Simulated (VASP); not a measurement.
ZnSnO3, 10 atoms in the cell. The structure is trigonal, space group R-3 (No. 148). The conventional cell has a = 5.379 Å, b = 5.379 Å, c = 14.295 Å, α = 90.00°, β = 90.00°, γ = 120.00°. Zn (site symmetry 3) has 6 O at 2.06 to 2.34 Å as nearest neighbours. Around Sn (site symmetry 3) lie 6 O at 2.07 to 2.15 Å. Around O (site symmetry 1) lie 2 Zn at 2.06 to 2.34 Å and 2 Sn at 2.07 to 2.15 Å. The cell comes from a database or a generator and needn't be the stable form of this composition.

* Program: VASP 6.6.1
* Task: single point
* Functional: PBEsol
* Potentials or basis: VASP PAW PBE potentials, release 64 (Zn, Sn_d, O)
* Cutoff: 520 eV
* k mesh: 6 × 6 × 6
* Occupations: gaussian, width 0.1 eV
* Spin: no spin polarisation
* Dipole correction: no
* Further INCAR settings: ALGO = Fast; EDIFF = 1e-07; NBANDS = 55

Potentials or basis: VASP PAW PBE potentials, release 64 (Zn, Sn_d, O).

Launch:

```console
$ cat potpaw_PBE.64/Zn/POTCAR potpaw_PBE.64/Sn_d/POTCAR potpaw_PBE.64/O/POTCAR > POTCAR
$ mpirun -np 1 vasp_std > vasp.out
```

Hardware: 1 thread of AMD EPYC 9R45 96-Core Processor (Zen 5), with other jobs on the host.

Problem. How long does it take, and how much memory?

Solution. Run time: 4.8 min on 1 thread of AMD EPYC 9R45 96-Core Processor (Zen 5), on a shared host, peak memory 0.36 GiB. Counts: scf iterations 18, k points 40.
